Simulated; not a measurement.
# Al3GaN4 (P-43m) under several functionals

Plane-wave DFT with scalar-relativistic PAW potentials. The same structure was relaxed (cell and atoms, symmetry kept) in separate runs at each level. Whether it is the stable form of this composition wasn't checked. No spin polarisation.

How do the levels PBE, PBEsol, r2SCAN compare?

| level | cutoff (eV) | k mesh | V (Å³/atom) | a (Å) | gap (eV) |
| --- | --- | --- | --- | --- | --- |
| r2SCAN | 500 | 6×6×6 | 10.657 | 4.401 | 4.01 |
| PBEsol | 420 | 6×6×6 | 10.699 | 4.407 | 3.32 |
| PBE | 420 | 6×6×6 | 10.931 | 4.439 | 3.30 |

The usual order of volumes, PBEsol < PBE, holds here (10.699, 10.931 Å³/atom). As a rule PBEsol, built on the gradient expansion of slowly varying densities, lies between LDA and PBE; PBE's stronger gradient term for exchange weakens bonds. r2SCAN lies 2.5 % under PBE in volume. Each gap belongs to its own cell, so it mixes the functional's effect with that of the volume; gaps are the least found on the k mesh or on a band path.

Cost: 3 timed runs behind this (inputs of 8 atoms) took 7.3 to 42 s of wall time each, on 2 threads of various AMD EPYC, Arm Neoverse and Intel Xeon processors. The hosts were shared, so the times are rough. The program was a development build.
